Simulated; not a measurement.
# ZrNi (Cmcm): convergence with xc grid

Aim: find how far xc grid must go before the results for ZrNi settle, at PBEsol. This setting moves, with any that are tied to it; all else stays.

Everything below comes from runs of the program. Logs are shortened: lines on timing, memory, paths and dates and some standing lists are left out, and cuts for length are marked.

### 1 Starting point

The structure is orthorhombic, space group Cmcm (No. 63). The conventional cell has a = 3.268 Å, b = 9.937 Å, c = 4.101 Å, α = 90.00°, β = 90.00°, γ = 90.00°. Zr (site symmetry m2m) has 7 Ni at 2.68 to 2.77 Å as nearest neighbours. Ni (site symmetry m2m) has 2 Ni at 2.62 Å and 7 Zr at 2.68 to 2.77 Å as nearest neighbours.

### 2 With xc grid 1

File input.yaml:

```yaml
crystal:
  lattice:
    - [1.634, -4.9685, 0.0]
    - [1.634, 4.9685, 0.0]
    - [0.0, 0.0, 4.101]
  atoms:
    - { symbol: Zr, position: [0.3609, 0.6391, 0.75] }
    - { symbol: Zr, position: [0.6391, 0.3609, 0.25] }
    - { symbol: Ni, position: [0.0817, 0.9183, 0.75], spin: 1.0 }
    - { symbol: Ni, position: [0.9183, 0.0817, 0.25], spin: 1.0 }
hamiltonian:
  xc: pbesol
  pseudopotentials: { kind: paw }
magnetization:
  spin_polarized: true
kpoints:
  mp_grid: { grid: [7, 7, 6] }
scf:
  occupations: { method: fermi_dirac, width: 0.05 }
output:
  forces: true
  stress: true
  eigenvalues: true
basis:
  xc_grid: 1
```

Potentials or basis: built-in PAW.

Launch:

```console
$ dft run input.yaml --threads 2 --pin off --max-ram 5632MiB --backend cpu --events-out ev --progress --plain --runs-dir out
```

What it wrote:

```text
Warning: RAYON_NUM_THREADS=2 ignored (pool sized by the plan → 2); use --threads N
Engine: dft, aarch64-unknown-linux-gnu
Pseudopotentials: kind: paw
Pseudopotential: Zr, paw, valence charge 12, recommended cutoff 420 eV (normal), Zr.paw
Pseudopotential: Ni, paw, valence charge 18, recommended cutoff 420 eV (normal), Ni.paw
Functional definition: PBEsol
  exchange = pbesol_x
  correlation = pbesol_c
Crystal: 4 atoms, lattice volume = 66.588 Å³
Basis set: ecut = 420 eV, 1301 PW (Γ)
Bands: 38, of which v1, the nominal top of the filled ones, is band 30 counted from 1 (29 counted from 0)
Symmetry: 8 space group operations
Space group: Cmcm (ITA 63), of the structure as read, at distance tolerance 4.1e-5 Å
Magnetic group: BNS 63.457 (UNI 555), of the structure as read, at distance tolerance 4.1e-5 Å
k-points: 64 of 294
Non-local potential: Zr, projectors of the file, l = 0: 3, l = 1: 2, l = 2: 2, l = 3: 2
Non-local potential: Ni, projectors of the file, l = 0: 3, l = 1: 2, l = 2: 3, l = 3: 1
PAW form: soft (Blöchl's): semilocal exchange-correlation on the pseudo side does not see the compensation charge
PAW frozen core: Zr, regenerated for the run's functional, and the local potential with it (the file was generated under x = pbe(κ = 0.804, μ = 0.2195149727645171), c = pbe(β = 0.06672455060314922))
PAW frozen core: Ni, regenerated for the run's functional, and the local potential with it (the file was generated under x = pbe(κ = 0.804, μ = 0.2195149727645171), c = pbe(β = 0.06672455060314922))
PAW one-centre angular grid: Zr, 590 points (default); XC on 64 Gauss nodes
PAW one-centre angular grid: Ni, 590 points (default); XC on 64 Gauss nodes
Initial density: superposition of atomic densities (chi_scale 0.1, normalization cell)
Starting moments: Σ|m| = 2 μB on 2 of 4 sites
Initial wavefunctions: pseudopotential atomic-orbital guess
Functional: x = pbesol(κ = 0.804, μ = 0.12345679012345678), c = pbesol(β = 0.046)
[... 15 lines left out ...]
SCF 1 converged in 12 iterations: F = -19869.102882 eV  dr2 = 8.88e-9
WARN: the starting moments were not kept: the SCF closed with an absolute magnetisation of 1.1e-6 μB, where they sum to 2 μB in size (2 sites). That is at most 0.1 of that sum. Measured as dr2_m measures the in/out step, that magnetisation stands 9.3e-14 eV from none, at or under the dr2_threshold of 1.0e-7 eV: it is no larger than a step whose dr2_m would equal this threshold. The system may hold no moment; this SCF shows only that its start led to no more than that. To try another start: raise the starting moments (crystal.atoms[].spin, magnetization.per_species, magnetization.initial_magnetization, or on a non-collinear deck that types none of these the spinor_matrix: blocks that start its atoms; where the total moment is fixed, keep their sum and leave initial_magnetization as it is; typed ones take the place of any that the run laid by itself, positive ones on a crystal's lanthanoids without a Hubbard term where scf.initial_density.shell_occupations: [] is typed) or, if the notice of its spin-set hold's release reads "site moments contracting" or "site moments show no strong build", lengthen the hold (scf.mixing.spin_hold: { on: { confirm: 4 } }). Each may lead to a state that holds a moment. A second SCF, from the converged charge density, with the starting moments and any scf.initial_density.shell_occupations laid on it anew, would have followed, and was not run: the deck does not ask for one (magnetization.retry_lost_moments is false, the default). To let it run, set magnetization.retry_lost_moments: true and run the deck again, where that key's refused combinations let it; where memory then withholds it, that run's warning says so.
SCF converged after 12 iterations
Magnetization: -0.0000 μB (30.0000 up, 30.0000 down)
Absolute magnetization: 0.0000 μB (∫|ρ↑−ρ↓|, with the PAW one-centre terms)
Spin contamination: 0.0000 ħ² per cell (⟨S²⟩ above its minimum at these occupations)
Per-site moments (μB) at R_I (Å): [(-1.7330650732324846e-7, 1.1068416524486997), (-1.7330650708483428e-7, 1.1068416524486997), (7.996954383072796e-8, 1.0789040427330434), (7.996954351355429e-8, 1.0789040427330434)]
Free energy (F): -19869.102882 eV
Harris-Foulkes:  -19869.102882 eV  (|F-HF|=8.62e-9)
Internal energy: -19869.081670 eV  (E = F + TS)
E sigma→0 (E₀):  -19869.092276 eV
Entropy (-TS):   -0.021212 eV (-5.303 meV/atom)
Fermi energy:    15.649528 eV
--- Per-component energies (eV) ---
  E_band       = -820.902819
  E_kinetic    = 1233.845063
  E_local      = -9842.450411  (includes V_loc(G=0)·N_el)
  E_nonlocal   = 1430.216474
  E_hartree    = 4082.220747
  E_xc         = -491.209919
  E_vxc        = -601.066691  (∫ρ·V_xc dr)
  E_paw        = -8987.263274  (= ΣΔE_a)
  E_vpaw       = -1205.900682  (= ΣTr[D̂ρ^β])
  E_aug_tail   = 0.001024  (compensation charges beyond the density's cutoff)
  E_ewald      = -7295.167392
  E_core_change = 0.726019  (= ΣΔE_core)
  E_smearing   = -0.021212  (= −TS)
  E_closure    = -0.000000  (closes the sum)
  Σ components = -19869.102882   (vs F -19869.102882, Δ=0.00e0)
--- Forces (eV/Å), atoms counted from 1 ---
  atom   1  Zr    -0.00000000    -0.09285004    -0.00000000
  atom   2  Zr     0.00000000     0.09285004     0.00000000
  atom   3  Ni    -0.00000000    -0.02398776    -0.00000000
  atom   4  Ni     0.00000000     0.02398776     0.00000000
  max |Σ_I F_I| component: 1.39e-17 eV/Å
--- Stress (GPa, compression-positive) ---
       -4.214274      -0.000000       0.000000
       -0.000000      -4.486898      -0.000000
        0.000000      -0.000000      -4.916682
  P = ⅓ Tr σ = -4.5393 GPa (-45.393 kbar)
--- Band table (eV; the first three rows and the last of 128) ---
  k-point 0 ↑: bands = ["-87.4877", "-87.4819", "-48.0738", "-48.0345", "-48.0199", "-48.0005", "-47.9975", "-47.9943", "-33.0612", "-32.9981", "-11.2760", "-11.2272", "-10.9839", "-10.9381", "-10.9032", "-10.8769", "8.5703", "11.5122", "11.9730", "12.2284", "12.2524", "12.9147", "13.4985", "13.5190", "13.7077", "13.8190", "13.9646", "14.1145", "15.6608", "16.0227", "16.1690", "16.6863", "17.8812", "18.0401", "18.1349", "18.9470", "19.3239", "19.6937"]
  k-point 1 ↑: bands = ["-87.4873", "-87.4823", "-48.0724", "-48.0409", "-48.0148", "-48.0001", "-47.9979", "-47.9947", "-33.0562", "-33.0016", "-11.2518", "-11.2277", "-11.0145", "-10.9344", "-10.9258", "-10.8815", "8.8954", "11.5624", "11.8902", "12.3836", "12.6544", "13.0162", "13.3447", "13.4968", "13.8060", "13.8374", "13.8935", "13.9228", "15.5548", "15.8842", "16.1144", "16.4839", "17.3545", "17.8038", "17.8838", "19.1795", "19.4838", "19.6400"]
  k-point 2 ↑: bands = ["-87.4863", "-87.4834", "-48.0681", "-48.0513", "-48.0076", "-47.9993", "-47.9990", "-47.9959", "-33.0432", "-33.0116", "-11.2181", "-11.1918", "-11.0805", "-10.9882", "-10.9241", "-10.8936", "9.7878", "11.5701", "11.9589", "12.5915", "12.9732", "13.1578", "13.2676", "13.3336", "13.7904", "13.8481", "14.0528", "14.1641", "14.4709", "15.8549", "16.0848", "16.2073", "16.6853", "17.3664", "17.7270", "18.6581", "19.5033", "19.8334"]
  k-point 63 ↓: bands = ["-87.4848", "-87.4848", "-48.0609", "-48.0609", "-48.0024", "-48.0024", "-47.9974", "-47.9974", "-33.0260", "-33.0260", "-11.3274", "-11.3274", "-10.9297", "-10.9297", "-10.9088", "-10.9088", "11.5322", "11.5322", "12.3486", "12.3486", "12.9801", "12.9801", "13.2373", "13.2373", "13.3367", "13.3367", "13.9050", "13.9050", "14.6231", "14.6231", "16.4826", "16.4826", "17.5971", "17.5971", "17.9131", "17.9131", "19.0345", "19.0345"]
```

Run time: 11 s. Hardware: 2 threads of Arm Neoverse V2, shared host; peak memory 0.55 GiB.

What came out:

| Property | Result |
| --- | --- |
| Free energy | -19869.1029 eV |
| Pressure | -4.5 GPa |
| Largest force | 0.093 eV/Å |
| Band gap on the k mesh | none (metal or under the smearing width) |
| Net moment | 0.00 μB per cell |
| Absolute moment | 0.00 μB per cell |

### 3 With xc grid 2

Edit input.yaml of step 2 so:

```diff
@@ -24,2 +24,2 @@
 basis:
-  xc_grid: 1
+  xc_grid: 2
```

Potentials or basis: built-in PAW.

Launch:

```console
$ dft run input.yaml --threads 2 --pin off --max-ram 5632MiB --backend cpu --events-out ev --progress --plain --runs-dir out
```

Wall time 12 s (2 threads of Arm Neoverse V2, shared host); peak memory 0.56 GiB.

Results:

```
Free energy            : -19869.1029 eV
Pressure               : -4.5 GPa
Largest force          : 0.093 eV/Å
Band gap on the k mesh : none (metal or under the smearing width)
Net moment             : 0.00 μB per cell
Absolute moment        : 0.00 μB per cell
```

### 4 With xc grid 3

Edit input.yaml of step 3 so:

```diff
@@ -24,2 +24,2 @@
 basis:
-  xc_grid: 2
+  xc_grid: 3
```

Launch:

```console
$ dft run input.yaml --threads 2 --pin off --max-ram 5632MiB --backend cpu --events-out ev --progress --plain --runs-dir out
```

Wall time 12 s (2 threads of Arm Neoverse V2, shared host); peak memory 0.59 GiB.

It converged, with:

```yaml
Free_energy: -19869.1029 eV
Pressure: -4.5 GPa
Largest_force: 0.093 eV/Å
Band_gap_on_the_k_mesh: none (metal or under the smearing width)
Net_moment: 0.00 μB per cell
Absolute_moment: 0.00 μB per cell
```

### 5 With xc grid 4

Edit input.yaml of step 4 so:

```diff
@@ -24,2 +24,2 @@
 basis:
-  xc_grid: 3
+  xc_grid: 4
```

Launch:

```console
$ dft run input.yaml --threads 2 --pin off --max-ram 5632MiB --backend cpu --events-out ev --progress --plain --runs-dir out
```

Run time: 12 s. Hardware: 2 threads of Arm Neoverse V2, shared host; peak memory 0.64 GiB.

Results (log left out):

```yaml
Free_energy: -19869.1029 eV
Pressure: -4.5 GPa
Largest_force: 0.093 eV/Å
Band_gap_on_the_k_mesh: none (metal or under the smearing width)
Net_moment: 0.00 μB per cell
Absolute_moment: 0.00 μB per cell
```

### 6 With xc grid 5

Edit input.yaml of step 5 so:

```diff
@@ -24,2 +24,2 @@
 basis:
-  xc_grid: 4
+  xc_grid: 5
```

Potentials or basis: built-in PAW.

Launch:

```console
$ dft run input.yaml --threads 2 --pin off --max-ram 5632MiB --backend cpu --events-out ev --progress --plain --runs-dir out
```

It took 12 s on 2 threads of Arm Neoverse V2, shared host; peak memory 0.74 GiB.

The run converged. Its results:

| Property | Result |
| --- | --- |
| Free energy | -19869.1029 eV |
| Pressure | -4.5 GPa |
| Largest force | 0.093 eV/Å |
| Band gap on the k mesh | none (metal or under the smearing width) |
| Net moment | 0.00 μB per cell |
| Absolute moment | 0.00 μB per cell |

### 7 Result

```
xc grid  energy less the tightest run, at zero smearing (meV/atom)  SCF cycles  CPU time (s)  peak memory (GiB)
      1                                                       0.00          12            22               0.55
      2                                                       0.00          12            23               0.56
      3                                                       0.00          12            23               0.59
      4                                                       0.00          12            23               0.64
      5                                                       0.00          12            23               0.74
```

Against the tightest run, the energy stays within 1 meV/atom from 1 on. The tightest run that finished is the yardstick and may itself not be fully converged.

Caveats: the PAW data sets come from PBE, with cores solved anew for the run's functional, which leaves a small shift of forces and pressure; the starting moments weren't kept.
